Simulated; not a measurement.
# Field gradients at the nuclei in LiNbZnO4

The cell is a Materials Project structure (computed, not necessarily an observed phase).

Space group P4_322 (No. 95); a = 6.1719, c = 8.5054 Å.

| site | Wyckoff | site symmetry | x | y | z |
| --- | --- | --- | --- | --- | --- |
| Li | 4a | .2. | 0.2194 | 0.0000 | 0.2500 |
| Nb | 4b | .2. | 0.7868 | 0.5000 | 0.7500 |
| Zn | 4c | ..2 | 0.2591 | 0.2591 | 0.6250 |
| O13 | 8d | 1 | 0.2658 | 0.5174 | 0.4835 |
| O18 | 8d | 1 | 0.0166 | 0.7367 | 0.2468 |

One atom of each set is listed.

Level of theory: DFT, r2SCAN, plane waves and PAW, scalar-relativistic, 500 eV cutoff, Γ-centred 4×4×3 k-points, Fermi–Dirac smearing 0.02 eV.

V_zz is the principal component of the electric field gradient with the largest magnitude, η = (V_xx − V_yy)/V_zz and C_Q = eQV_zz/h.

⁷Li: I = 3/2, Q = -40.10 mb; Nb-93: I = 9/2, Q = -320.0 mb; ⁶⁷Zn: I = 5/2, Q = 122.0 mb; ¹⁷O: I = 5/2, Q = -25.58 mb. Nuclear quadrupole moments: year-2017 set (Pyykkö).

```csv
site,atoms,first shell,"V_xx, V_yy, V_zz (10²¹ V/m²)",η,C_Q (MHz)
Li,4,6 O at 2.05–2.31 Å,"-0.008, -0.050, 0.058",0.73,-0.056
Nb,4,6 O at 1.90–2.21 Å,"0.49, 2.61, -3.10",0.68,24.0
Zn,4,4 O at 1.99–2.00 Å,"-0.26, -0.49, 0.75",0.31,2.20
O13,8,"1 Zn at 2.00 Å, 2 Nb at 2.02–2.21 Å, 1 Li at 2.31 Å","-1.14, -2.81, 3.95",0.42,-2.44
O18,8,"1 Nb at 1.90 Å, 1 Zn at 1.99 Å, 2 Li at 2.05–2.17 Å","-1.11, -2.84, 3.95",0.44,-2.44
```

At O13 V_zz points along its one bond to Zn (within 7°).

At this cell the r2SCAN pressure is -8 GPa, so with r2SCAN the cell would shrink if it were relaxed. The entry's cell may itself be off. The largest force is 0.8 eV/Å, so the atoms aren't at the calculated equilibrium and relaxing them would move these values. Without spin–orbit coupling (the program notes it for Nb) the gradients can shift by some per cent, and by up to a factor of two, as the program warns. With these PAW files V_zz is typically within 2 to 3 % of all-electron values, but misses above 10 % occur on Li, Zn.

Hardware: 1 thread of Intel Xeon 6975P-C (Granite Rapids) (x86_64; 16 cores open to the job, memory cap 2.5 GiB, no GPU), a shared host with a load of 0.5 a core. Wall time 66 s, CPU time 66 s, peak memory 1.4 GiB.
